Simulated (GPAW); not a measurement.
Crystal: InAs.

```
In As
1.0
     4.31140    0.00000    0.00000
    -2.15570    3.73378    0.00000
     0.00000    0.00000    7.08879
In As
2 2
Direct
  0.33333 0.66667 0.00059
  0.66667 0.33333 0.50059
  0.33333 0.66667 0.37491
  0.66667 0.33333 0.87491
```

Measurements of this composition are mostly on another form, of space group No. 216.

* Program: GPAW 26.7.0
* Task: relaxation of cell and atoms
* Functional: LDA
* Potentials or basis: the program's PAW data sets (release 1.2.1) made for this functional
* Cutoff: 600 eV
* Basis: pw
* k mesh: 5 × 5 × 3
* Occupations: fermi-dirac, width 0.05 eV
* Spin: no spin polarisation

At the start: pressure -2.4 GPa; volume 28.53 Å³/atom.

Question: Where does the relaxation end?

Answer: Over 4 steps the energy falls by 9.3 meV/atom and the volume is 27.31 Å³/atom (-4.3 %); space group P6_3mc (No. 186, to 0.05 Å).

Step by step:
```tsv
step	energy change (eV)	largest force (eV/Å)	pressure (GPa)	volume (Å³)
1	0.0000	0.0133	-2.39	114.11
2	-0.0073	0.0110	-2.16	113.60
3	-0.0370	0.0128	0.15	108.95
4	-0.0372	0.0081	-0.01	109.24
```

Final structure:
```
In As
1.0
     4.25072    0.00000    0.00000
    -2.12536    3.68123    0.00000
     0.00000    0.00000    6.98133
In As
2 2
Direct
  0.33333 0.66667 0.00080
  0.66667 0.33333 0.50080
  0.33333 0.66667 0.37470
  0.66667 0.33333 0.87470
```

Caveat: the real-space grid changes only in steps as the cell moves.

Cost: the LDA cell relaxation behind this (4 atoms in its input) took 1.7 min of wall time on one thread of Arm Neoverse V1. The host was shared with other jobs, which can slow a run.
